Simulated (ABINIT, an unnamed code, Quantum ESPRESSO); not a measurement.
One calculation of TaW, 3 ways

```xyz
2
Lattice="1.6141 -2.3070 0.0000 1.6141 2.3070 0.0000 0.0000 0.0000 4.5214" Properties=species:S:1:pos:R:3 pbc="T T T"
W     1.6141    0.0000    2.2607
Ta    0.0000    0.0000    0.0000
```

The cell comes from a database or a generator and needn't be the stable form of this composition.

Alike in all runs: task single point; functional PBEsol; k mesh 10 × 10 × 6; occupations fermi-dirac, width 0.05 eV; no spin polarisation; no spin-orbit coupling. Pressure is positive in compression and, in plane waves, holds the error of the finite cutoff.

```
                         program and potentials  plane-wave cutoff (eV)  notes  band gap (eV)  pressure (GPa)
 the unnamed code, all-electron LAPW, scalar-relativistic                       -      -         no gap           -5.02
ABINIT, PseudoDojo NC SR PBEsol v0.4.1 standard                    1007      -         no gap           -4.87
              Quantum ESPRESSO, GBRV 1.5 PBEsol                     762      -         no gap           -5.01
```

None finds a gap. The pressure spans -5.02 (unnamed code, all-electron LAPW, scalar-relativistic) to -4.87 GPa (ABINIT, PseudoDojo NC SR PBEsol v0.4.1 standard), with all-electron results at -5.02.

Differences between rows come from potentials, basis sets and numerical settings, since the functional is the same but for its coding. Runs on potential files found faulty are left out.

All three calculations describe a metal under tension: at this fixed volume, PBEsol favours contraction. The cell was probably relaxed with a functional that gives longer bonds, such as PBE, since PBEsol usually shortens metallic bonds. Tantalum and tungsten have stiff lattices because their partly filled, broad 5d bands bind strongly, so even a modest excess volume produces a pressure of several GPa. The tension therefore needn't signal an unsuitable structure.

The missing gap follows from the electron count. A group 5 and a group 6 atom together give an odd number of valence electrons per primitive cell, which cannot fill a whole number of spin-degenerate bands. The atoms lie on a slightly distorted body-centred cubic lattice, where the Fermi level of such an alloy is expected below the pseudogap that separates bonding from antibonding d states.

The nearest-neighbour shell mixes like and unlike atoms, unlike CsCl-type order, and a single arrangement cannot show which ordering the alloy prefers.

Wall-clock times with 2 atoms in the input: PBEsol single point in the unnamed code, 91 s on one thread of Arm Neoverse V1. The hosts were shared, and the unnamed code was a development build. The version of Quantum ESPRESSO was 7.5.
